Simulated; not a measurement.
Input and command of a calculation (plane waves; scalar-relativistic PAW potentials unless the input names others):

```yaml
crystal:
  lattice:
    - [3.2793907744, 0.0, 0.0]
    - [-1.6396953872, 2.8400357196, 0.0]
    - [0.0, 0.0, 5.2932331765]
  atoms:
    - { symbol: Zn, position: [0.6666666667, 0.3333333333, 0.5006044112] }
    - { symbol: Zn, position: [0.3333333333, 0.6666666667, 0.0006044112] }
    - { symbol: O, position: [0.6666666667, 0.3333333333, 0.8797055888] }
    - { symbol: O, position: [0.3333333333, 0.6666666667, 0.3797055888] }
basis:
  ecutwfc: 420
kpoints:
  mp_grid: { grid: [12, 12, 6] }
hamiltonian:
  xc: pbe
  hubbard: { sites: [{ species: Zn, l: f, u_eff: 4.0 }] }
scf:
  occupations: { method: gaussian, width: 0.02 }
  max_iter: 50
output:
  forces: true
  eigenvalues: true
  stress: true
```

```bash
dft run input.yaml --threads 8 --pin off --max-ram 20480MiB --backend cpu --events-out ev --progress --plain --runs-dir out
```

**Question.** What is wrong with this input?

**Answer.** The program refuses it, because of a U on a shell that isn't there (hamiltonian.hubbard: not typed → {"sites": [{"species": "Zn", "l": "f", "u_eff": 4.0}]}). Without that key it is accepted.

Abridged log:
```
Error: inconsistent input (hamiltonian.hubbard.sites[].l, hamiltonian.hubbard.sites[].shell): the file of Zn doesn't list 4f, and it can't be added: PBE doesn't bind the shell 4f of the free atom, whose level lies at +1.11 eV. Type an atom or ion with it (hamiltonian.pseudopotentials.projection_atoms), take another file or name another shell
```